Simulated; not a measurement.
Runs of the program on LaNiC2. The structure is orthorhombic, space group Amm2 (No. 38). The conventional cell has a = 3.997 Å, b = 4.539 Å, c = 6.119 Å, α = 90.00°, β = 90.00°, γ = 90.00°. La (site symmetry mm2) is surrounded by 8 C at 2.80 to 2.83 Å and 6 Ni at 3.10 to 3.11 Å. Around Ni (site symmetry mm2) lie 4 C at 1.97 to 2.02 Å. C (site symmetry m) is surrounded by 1 C at 1.36 Å. The cell is a database's computed one.

| task | level | spin | U | points for each segment of the path | hubbard projectors | double counting | gap on the mesh (eV) | pressure (GPa) | moment (μB) | V0 of scaled cells (Å³/atom) | B0 (GPa) | largest force (eV/Å) |
| --- | --- | --- | --- | --- | --- | --- | --- | --- | --- | --- | --- | --- |
| equation of state | RPBE | collinear, ferromagnetic start | - | - | - | - | - | - | - | (a) | 145 | - |
| equation of state | PBEsol | non-collinear, ferromagnetic start, SOC | - | - | - | - | - | - | - | (c) | 168 | - |
| band structure | LDA | collinear, ferromagnetic start | - | 14 | - | - | none | (b) | 0.00 | - | - | 0.06 |
| band structure | LDA+U | collinear, ferromagnetic start | La f U = 8 eV, Ni d U = 1 eV | 14 | ortho-atomic (the default) | fll (the default) | none | -5.0 | 0.00 | - | - | 0.24 |

Alike in all rows: potentials or basis built-in PAW; cell as given; k mesh 7 × 7 × 7; cutoff (eV) 420; smearing fermi-dirac 0.05 eV.

Question: Fill in the values left out.

Answer: (a) 14.32; (b) -7.5; (c) 13.56.

Caveats: the cell was scaled at fixed shape and fractional positions, which overstates the stiffness of a crystal with free parameters, most of all of layers and chains (some runs); spin-orbit coupling is left out, which moves the levels of the heavy elements (some runs); the PAW data sets come from PBE, with cores solved anew for the run's functional, which leaves a small shift of forces and pressure (some runs); the starting moments weren't kept (some runs); the potentials were made for another functional, which shifts forces and pressure (some runs); the magnetic or orbital state may not be the lowest (some runs); the U is typed as a test and isn't derived for this compound (some runs).

A k mesh can miss the band edges, and rows without SOC leave out spin-orbit coupling on La.

A gap of «none» marks a metal or a gap under the smearing width.

Runs at the PBE level aren't shown here.

Wall time of the runs with 4 atoms in the input: LDA+U band structure, 26 s; LDA band structure, 28 s; RPBE equation of state, 82 s; PBEsol equation of state with spin-orbit coupling, 6.8 min. They ran on 2 threads of AMD EPYC 7B13 (Zen 3). This isn't a like-for-like benchmark. The hosts were shared, and the program was a development build.
